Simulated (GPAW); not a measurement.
# SrNbO3 (Pm-3m) in GPAW: band structure with PBEsol

Aim: the band structure of SrNbO3 with PBEsol.

All numbers are computed with GPAW 26.7.0; they aren't measurements. Logs are shortened: lines on timing, memory, paths and dates and some standing lists are left out, and cuts for length are marked. The log counts tension as positive stress, the text compression.

### 1 Starting point

It takes space group Pm-3m (No. 221, cubic). Conventional cell: a = 4.070 Å, b = 4.070 Å, c = 4.070 Å, α = 90.00°, β = 90.00°, γ = 90.00°. Nb (site symmetry m-3m) is surrounded by 6 O at 2.03 Å. Sr (site symmetry m-3m) is surrounded by 12 O at 2.88 Å. Around O (site symmetry 4/mmm) lie 2 Nb at 2.03 Å.

The cell comes from a database or a generator and needn't be the stable form of this composition.

### 2 Band structure, PBEsol

run.py reads:

```python
from ase import Atoms
from ase.dft.bandgap import bandgap
from ase.io import write
from ase.units import GPa
from gpaw import GPAW, PW, setup_paths

setup_paths.insert(0, '.')

atoms = Atoms(['Nb', 'Sr', 'O', 'O', 'O'],
              cell=[[4.0696897567, 0.0, 0.0],
                    [0.0, 4.0696897567, 0.0],
                    [0.0, 0.0, 4.0696897567]],
              scaled_positions=[[0.0, 0.0, 0.0],
                                [0.5, 0.5, 0.5],
                                [0.5, 0.0, 0.0],
                                [0.0, 0.0, 0.5],
                                [0.0, 0.5, 0.0]],
              pbc=True)

calc = GPAW(mode=PW(800),
            xc='PBEsol',
            kpts={'size': (7, 7, 7), 'gamma': True},
            occupations={'name': 'fermi-dirac', 'width': 0.05},
            nbands=37,
            convergence={'density': 1e-05, 'energy': 1e-05},
            maxiter=150,
            txt='gpaw.txt')
atoms.calc = calc
energy = atoms.get_potential_energy()
forces = atoms.get_forces()
stress = atoms.get_stress()
calc.write('gs.gpw')
write('result.traj', atoms)
print(f'Energy: {energy:.6f} eV')
print('Forces (eV/A):')
print(forces.round(4))
print('Stress (GPa):', (stress / GPa).round(3))
print('Fermi level:', round(calc.get_fermi_level(), 4), 'eV')
print(f'Gap: {bandgap(calc)[0]:.4f} eV, direct: {bandgap(calc, direct=True)[0]:.4f} eV')

path = atoms.cell.bandpath('GXMGRX,MR', npoints=80, eps=1e-4)
bs_calc = calc.fixed_density(kpts=path, symmetry='off', nbands=54,
                             convergence={'bands': 'CBM+6.0', 'eigenstates': 1e-6}, txt='bands.txt')
bs = bs_calc.band_structure()
bs.write('bs.json')
print(f'Gap on the path: {bandgap(bs_calc)[0]:.4f} eV')
```

Potentials or basis: PAW data sets generated in the run's folder for this functional, pw.

On the command line:

```bash
> gpaw-setup -f PBEsol Nb O Sr
> OMP_NUM_THREADS=1 python run.py
```

gpaw.txt:

```text
__  _  _
 | _ |_)|_||  |
 |__||  | ||/\| - 26.7.0

Input parameters:
  mode=PW(ecut=800.0),
  convergence={'density': 1e-05, 'energy': 1e-05},
  kpts=MonkhorstPack(size=(7, 7, 7), gamma=True),
  maxiter=150,
  nbands=37,
  occupations=Occupations(name='fermi-dirac', width=0.05),
  xc=XC(name='PBEsol')

Diagonalizing LCAO Hamiltonian
Converting LCAO to pw mode
   .---------.
  /|         |
 * |         |
 | |         |
 | |   Sr    |
 O .---------.
 |O         /
 Nb---O----*

Atoms  # Å, Bohr magnetons
|   | symbol |        x |        y |        z |    initial magnetic moments |
|---|--------|----------|----------|----------|-----------------------------|
| 0 |     Nb | 0.000000 | 0.000000 | 0.000000 | ( 0.0000,  0.0000,  0.0000) |
| 1 |     Sr | 2.034845 | 2.034845 | 2.034845 | ( 0.0000,  0.0000,  0.0000) |
| 2 |      O | 2.034845 | 0.000000 | 0.000000 | ( 0.0000,  0.0000,  0.0000) |
| 3 |      O | 0.000000 | 0.000000 | 2.034845 | ( 0.0000,  0.0000,  0.0000) |
| 4 |      O | 0.000000 | 2.034845 | 0.000000 | ( 0.0000,  0.0000,  0.0000) |

Unit cell  # Å
| periodic |        x |        y |        z |  lengths |    angles |
|----------|----------|----------|----------|----------|-----------|
|      yes | 4.069690 | 0.000000 | 0.000000 | 4.069690 | 90.000000 |
|      yes | 0.000000 | 4.069690 | 0.000000 | 4.069690 | 90.000000 |
|      yes | 0.000000 | 0.000000 | 4.069690 | 4.069690 | 90.000000 |

Number of symmetries: 48
Symmetry operations  # r_c * U_cc + t_c -> r_c
|    | kind |            matrix            |
|----|------|------------------------------|
|  0 |  E   |  1, 0, 0,  0, 1, 0,  0, 0, 1 |
|  1 |  σ   |  1, 0, 0,  0, 1, 0,  0, 0,-1 |
|  2 |  σ   |  1, 0, 0,  0, 0, 1,  0, 1, 0 |
|  3 |  C4  |  1, 0, 0,  0, 0, 1,  0,-1, 0 |
|  4 |  C4  |  1, 0, 0,  0, 0,-1,  0, 1, 0 |
|  5 |  σ   |  1, 0, 0,  0, 0,-1,  0,-1, 0 |
|  6 |  σ   |  1, 0, 0,  0,-1, 0,  0, 0, 1 |
|  7 |  C2  |  1, 0, 0,  0,-1, 0,  0, 0,-1 |
|  8 |  σ   |  0, 1, 0,  1, 0, 0,  0, 0, 1 |
|  9 |  C2  |  0, 1, 0,  1, 0, 0,  0, 0,-1 |
| 10 |  C3  |  0, 1, 0,  0, 0, 1,  1, 0, 0 |
| 11 |  S6  |  0, 1, 0,  0, 0, 1, -1, 0, 0 |
| 12 |  S6  |  0, 1, 0,  0, 0,-1,  1, 0, 0 |
| 13 |  C3  |  0, 1, 0,  0, 0,-1, -1, 0, 0 |
| 14 |  C4  |  0, 1, 0, -1, 0, 0,  0, 0, 1 |
| 15 |  S4  |  0, 1, 0, -1, 0, 0,  0, 0,-1 |
| 16 |  C3  |  0, 0, 1,  1, 0, 0,  0, 1, 0 |
| 17 |  S6  |  0, 0, 1,  1, 0, 0,  0,-1, 0 |
| 18 |  σ   |  0, 0, 1,  0, 1, 0,  1, 0, 0 |
| 19 |  C4  |  0, 0, 1,  0, 1, 0, -1, 0, 0 |
| 20 |  C2  |  0, 0, 1,  0,-1, 0,  1, 0, 0 |
| 21 |  S4  |  0, 0, 1,  0,-1, 0, -1, 0, 0 |
| 22 |  S6  |  0, 0, 1, -1, 0, 0,  0, 1, 0 |
| 23 |  C3  |  0, 0, 1, -1, 0, 0,  0,-1, 0 |
| 24 |  S6  |  0, 0,-1,  1, 0, 0,  0, 1, 0 |
| 25 |  C3  |  0, 0,-1,  1, 0, 0,  0,-1, 0 |
| 26 |  C4  |  0, 0,-1,  0, 1, 0,  1, 0, 0 |
| 27 |  σ   |  0, 0,-1,  0, 1, 0, -1, 0, 0 |
| 28 |  S4  |  0, 0,-1,  0,-1, 0,  1, 0, 0 |
| 29 |  C2  |  0, 0,-1,  0,-1, 0, -1, 0, 0 |
| 30 |  C3  |  0, 0,-1, -1, 0, 0,  0, 1, 0 |
| 31 |  S6  |  0, 0,-1, -1, 0, 0,  0,-1, 0 |
| 32 |  C4  |  0,-1, 0,  1, 0, 0,  0, 0, 1 |
| 33 |  S4  |  0,-1, 0,  1, 0, 0,  0, 0,-1 |
| 34 |  S6  |  0,-1, 0,  0, 0, 1,  1, 0, 0 |
| 35 |  C3  |  0,-1, 0,  0, 0, 1, -1, 0, 0 |
| 36 |  C3  |  0,-1, 0,  0, 0,-1,  1, 0, 0 |
| 37 |  S6  |  0,-1, 0,  0, 0,-1, -1, 0, 0 |
| 38 |  σ   |  0,-1, 0, -1, 0, 0,  0, 0, 1 |
| 39 |  C2  |  0,-1, 0, -1, 0, 0,  0, 0,-1 |
| 40 |  σ   | -1, 0, 0,  0, 1, 0,  0, 0, 1 |
| 41 |  C2  | -1, 0, 0,  0, 1, 0,  0, 0,-1 |
| 42 |  C2  | -1, 0, 0,  0, 0, 1,  0, 1, 0 |
| 43 |  S4  | -1, 0, 0,  0, 0, 1,  0,-1, 0 |
| 44 |  S4  | -1, 0, 0,  0, 0,-1,  0, 1, 0 |
| 45 |  C2  | -1, 0, 0,  0, 0,-1,  0,-1, 0 |
| 46 |  C2  | -1, 0, 0,  0,-1, 0,  0, 0, 1 |
| 47 |  i   | -1, 0, 0,  0,-1, 0,  0, 0,-1 |

BZ-sampling:
  Number of BZ points: 343
  Number of IBZ points: 20

  Monkhorst-Pack size: [7, 7, 7]
  Monkhorst-Pack shift: [0, 0, 0]

K-points  # in reciprocal-cell coordinates
|     |                                coordinates |     weight |
|-----|--------------------------------------------|------------|
|   0 | (  0.00000000,   0.00000000,   0.00000000) | 0.00291545 |
|   1 | (  0.14285714,   0.00000000,   0.00000000) | 0.01749271 |
|   2 | (  0.14285714,   0.14285714,   0.00000000) | 0.03498542 |
|   3 | (  0.14285714,   0.14285714,   0.14285714) | 0.02332362 |
|   4 | (  0.28571429,   0.00000000,   0.00000000) | 0.01749271 |
|   5 | (  0.28571429,   0.14285714,   0.00000000) | 0.06997085 |
|   6 | (  0.28571429,   0.14285714,   0.14285714) | 0.06997085 |
|   7 | (  0.28571429,   0.28571429,   0.00000000) | 0.03498542 |
|   8 | (  0.28571429,   0.28571429,   0.14285714) | 0.06997085 |
|   9 | (  0.28571429,   0.28571429,   0.28571429) | 0.02332362 |
| ... |                                            |            |
|  19 | (  0.42857143,   0.42857143,   0.42857143) | 0.02332362 |

Plane wave coefficients: 3485
Cutoff: 800.0 eV

Spin-components: 1 (collinear spins)
Bands:           37
Projectors:      26
Spin-degeneracy: 2
Datatype:        complex128

Parallelization:
  kpt:    1
  domain: 1
  band:   1

Density:
  Valence electrons: 41.0
  Components: 1
  Grid points: [27 27 27]
  Charge: 0.0  # |e|

Potential:
  Grid points: [27 27 27]

species:
  Nb:
    name:    Niobium
    Z:       41.0
    valence: 13
    core:    28
    charge:  0.0  # [|e|]
    compensation charges:
      type: gauss
      rc: 0.40  # [Å]
      lmax: 2
    cutoffs:
      filter: 2.35  # [Å]
      core: 1.51  # [Å]
    projectors
    | kind |    occ | energy [eV] | rcut [Å] |
    |------|--------|-------------|----------|
    |   4s |  2.000 |     -58.318 |    1.323 |
    |   5s |  1.000 |      -4.011 |    1.323 |
    |   4p |  6.000 |     -34.497 |    1.323 |
    |   5p |  0.000 |      -1.086 |    1.323 |
    |   4d |  4.000 |      -3.056 |    1.244 |
    |    d |        |      24.155 |    1.244 |

    Using partial waves for Nb as LCAO basis

  Sr:
    name:    Strontium
    Z:       38.0
    valence: 10
    core:    28
    charge:  0.0  # [|e|]
    compensation charges:
      type: gauss
      rc: 0.40  # [Å]
      lmax: 2
    cutoffs:
      filter: 2.39  # [Å]
      core: 1.85  # [Å]
    projectors
    | kind |    occ | energy [eV] | rcut [Å] |
    |------|--------|-------------|----------|
    |   4s |  2.000 |     -40.857 |    1.291 |
    |   5s |  2.000 |      -3.535 |    1.291 |
    |   4p |  6.000 |     -22.811 |    1.291 |
    |    p |        |       4.401 |    1.291 |
    |    d |        |       0.000 |    1.254 |

    Using partial waves for Sr as LCAO basis

  O:
    name:    Oxygen
    Z:       8.0
    valence: 6
    core:    2
    charge:  0.0  # [|e|]
    compensation charges:
      type: gauss
      rc: 0.21  # [Å]
      lmax: 2
    cutoffs:
      filter: 1.17  # [Å]
      core: 0.83  # [Å]
    projectors
    | kind |    occ | energy [eV] | rcut [Å] |
    |------|--------|-------------|----------|
    |   2s |  2.000 |     -23.808 |    0.688 |
    |   2p |  4.000 |      -8.972 |    0.598 |
    |    s |        |       3.404 |    0.688 |
    |    p |        |      18.239 |    0.598 |
    |    d |        |       0.000 |    0.619 |

    Using partial waves for O as LCAO basis

Reference energy: -196395.098453  # eV

eigensolver:
  PPCG
  Converge bands: occupied
  niter=2

density mixing:
  MSR1-Mixer
  Pratt-step length: 0.05
  Maximum mixing coefficient: 0.75
  Old densities: 10
  SVD Regularization: 0.005
  Good broyden scale: 1.0
  Trust region scale: 1.0
  Backstep threshold: 4.0
  History deletion threshold: 6.0
  Fourier metric: weight=20.0, sigma=0.015

occupation numbers:
  Fermi-Dirac:
    width: 0.0500  # eV

poisson solver:
  ecut: 6400.0  # eV

xc functional:
  name: PBEsol with 2 nearest neighbor stencil

convergence criteria:
[... 6 lines left out ...]
|iter     | |      energy | eigst |  dens |
|---------|-|-------------|-------|-------|
|iter:   1| |  -49.546501 | +0.37 |       |
|iter:   2| |  -48.007185 | -1.29 | -0.87 |
|iter:   3| |  -43.997633 | -0.78 | -0.94 |
|iter:   4| |  -43.945913 | -2.76 | -1.53 |
|iter:   5| |  -43.940281 | -3.29 | -1.75 |
|iter:   6| |  -43.941064 | -4.54 | -2.41 |
|iter:   7| |  -43.941114 | -5.46 | -3.06 |
|iter:   8| |  -43.941118c| -7.09 | -3.69 |
|iter:   9| |  -43.941119c| -7.85c| -4.20 |
|iter:  10| |  -43.941119c| -8.49c| -5.15c|

Converged in 10 steps
Energy contributions relative to reference atoms: (reference = -196395.098453)

Energy contributions:
  Kinetic:          23.195563
  Coulomb:         -31.600043
  Zero:              0.073878
  External:          0.000000
  Xc:              -35.605943
  Entropy:          -0.009146
  Spinorbit:         0.000000
  ----------------------------
  Free energy:     -43.945692
  Extrapolated:    -43.941119

dipole moment: (-37.795587, -37.795587, -37.795587)  # |e|*Ang

Fermi level: 9.352
Eigenvalues  # (at kpt = [0.000, 0.000, 0.000])
| band index |      eig [eV] | occ [0-2] |
|------------|---------------|-----------|
|          0 |       -47.183 |     2.000 |
|        ... |               |           |
|         15 |         4.870 |     2.000 |
|         16 |         4.870 |     2.000 |
|         17 |         5.506 |     2.000 |
|         18 |         5.506 |     2.000 |
|         19 |         5.506 |     2.000 |
|         20 |         8.271 |     2.000 |
[... 8 lines left out ...]
|         29 |        14.364 |     0.000 |
|         30 |        14.364 |     0.000 |
|        ... |               |           |
|         36 |        25.616 |     0.000 |

No gap
No difference between direct/indirect transitions

Forces  # eV/Ang
|        x |        y |        z |
|----------|----------|----------|
| -0.00000 | -0.00000 | -0.00000 |  # Nb   0
| -0.00000 | -0.00000 |  0.00000 |  # Sr   1
|  0.00000 | -0.00000 | -0.00000 |  # O    2
|  0.00000 |  0.00000 |  0.00000 |  # O    3
| -0.00000 |  0.00000 |  0.00000 |  # O    4

Stress tensor  # eV/Ang^3
|         x |         y |        z |
|-----------|-----------|----------|
|  0.047534 | -0.000000 | 0.000000 |
| -0.000000 |  0.047534 | 0.000000 |
|  0.000000 |  0.000000 | 0.047534 |

# Writing to gs.gpw (mode='')
```

Run time: 2.8 min. Hardware: 1 thread of Arm Neoverse V2, shared host; peak memory 0.58 GiB.

Results:

| Property | Result |
| --- | --- |
| Free energy | -43.9457 eV |
| Pressure | -7.6 GPa |
| Band gap along the path | none (metal or under the smearing width) |

Levels at the corners of the path, in eV from the Fermi level:
```csv
point,band 18,band 19,band 20,band 21,band 22,band 23
Γ,-3.85,-3.85,-3.85,-1.08,-1.08,-1.08
X,-5.14,-4.06,-4.06,-0.81,1.46,1.46
M,-4.89,-4.59,-3.48,1.50,1.50,2.36
Γ,-3.85,-3.85,-3.85,-1.08,-1.08,-1.08
R,-3.42,-3.42,-3.42,2.67,2.67,2.67
X,-5.14,-4.06,-4.06,-0.81,1.46,1.46
M,-4.89,-4.59,-3.48,1.50,1.50,2.36
R,-3.42,-3.42,-3.42,2.67,2.67,2.67
```

Caveat: an odd number of electrons without spin polarisation forces a metal; a magnetic or distorted state may lie lower.

### 3 The reference run

An earlier run on the cell as given: functional PBEsol; potentials or basis PAW data sets generated in the run's folder for this functional; cutoff 800 eV; basis pw; k mesh 7 × 7 × 7; occupations fermi-dirac, width 0.05 eV; no spin polarisation.

- Pressure: -7.6 GPa
- Band gap on the k mesh: none (metal or under the smearing width)
